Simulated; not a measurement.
**B2W: computed properties**

The calculation used an electronic-structure code, DFT PBEsol, scalar-relativistic, plane waves, PAW.

Plane waves to 420 eV, a k mesh through Γ of 18×18×12 on the computed 3-atom cell and Gaussian smearing (0.10 eV); no spin polarisation.

The structure is relaxed at this level of theory with its symmetry kept. Whether it is the stable form of this composition wasn't checked.

```
B W
1.0
     3.00986    0.00000    0.00000
    -1.50493    2.60662    0.00000
     0.00000    0.00000    3.31703
B W
2 1
Direct
  0.33333 0.66667 0.50000
  0.66667 0.33333 0.50000
  0.00000 0.00000 0.00000
```

- Space group: P6/mmm (No. 191)
- Volume per atom: 8.67 Å³
- Formation energy from the elements' standard states (uncorrected): -0.133 eV/atom
- Kohn–Sham band gap: none (metal)
- Density of states at the Fermi level: 1.35 states/eV per cell
- Löwdin character within 0.5 eV of the Fermi level: W 5d 72 %, B 2p 21 %
- Bulk modulus: 338 GPa
- Its pressure derivative: 4.1
- Bader charges (e): B (2 in the cell) -0.52, W (1 in the cell) 1.05

Spin-orbit coupling is left out, which matters for the bands of heavy elements.

Time and hardware: 11 of the runs behind this needed 0.59 to 48 s of wall time each (median 24 s), on 1 to 8 threads of Arm Neoverse V1 or Arm Neoverse V2 (where recorded). Some hosts were shared, so the times are rough. The program was a development build.
